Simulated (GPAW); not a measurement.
# TiNb: relaxation of cell and atoms with PBEsol

Crystal: TiNb.

```xyz
2
Lattice="1.6410 -2.3180 0.0000 1.6410 2.3180 0.0000 0.0000 0.0000 4.6459" Properties=species:S:1:pos:R:3 pbc="T T T"
Nb    0.0000    0.0000    0.0000
Ti    1.6410    0.0000    2.3230
```

The cell comes from a database or a generator and needn't be the stable form of this composition.

| Item | Value |
| --- | --- |
| Program | GPAW 26.7.0 |
| Task | relaxation of cell and atoms |
| Functional | PBEsol |
| Potentials or basis | PAW data sets generated in the run's folder for this functional |
| Cutoff | 600 eV |
| Basis | pw |
| k mesh | 7 × 7 × 4 |
| Occupations | fermi-dirac, width 0.05 eV |
| Spin | no spin polarisation |
| Maxiter | 150 |
| Optimizer | BFGS |
| Fmax | 0.02 eV/Å |
| Max steps | 60 |
| Convergence | density=1e-05 forces=0.0001 |

```
Relaxed volume                         : 16.90 Å³/atom
Relaxed cell                           : a = 2.798 Å, b = 2.798 Å, c = 4.578 Å, α = 90.00°, β = 90.00°, γ = 109.37°
Space group after relaxing (to 0.05 Å) : Cmmm (No. 65)
Energy gained by relaxing              : 12.7 meV/atom
Ionic steps                            : 4
Pressure after relaxing                : 0.0 GPa
Band gap on the k mesh                 : none (metal or under the smearing width)
```

Stress tensor (GPa, compression positive):
```
 0.15  0.00  0.00
 0.00 -0.02  0.00
 0.00  0.00 -0.13
```

The path:
```
step  energy change (eV)  largest force (eV/Å)  pressure (GPa)  volume (Å³)
   1              0.0000                0.0000           -5.97        35.35
   2             -0.0144                0.0000           -4.17        34.85
   3             -0.0253                0.0000            0.12        33.78
   4             -0.0254                0.0000            0.00        33.80
```

Final structure:
```
Nb Ti
1.0
     1.61725   -2.28289    0.00000
     1.61725    2.28289    0.00000
     0.00000    0.00000    4.57805
Nb Ti
1 1
Direct
  0.00000 0.00000 0.00000
  0.50000 0.50000 0.50000
```

Levels at points of the mesh, in eV from the Fermi level:
```
           k point  band 9  band 10  band 11  band 12  band 13  band 14  band 15  band 16
(0.00, 0.00, 0.00)   -6.00    -3.30    -1.25     0.76     0.76     0.78     1.86     2.86
(0.00, 0.00, 0.50)   -4.21    -3.83    -0.82    -0.24     0.17     0.50     2.44     2.51
```

Run time: 82 s on 1 thread of Arm Neoverse V2 (shared host), peak memory 0.26 GiB.

Caveat: the real-space grid changes only in steps as the cell moves.
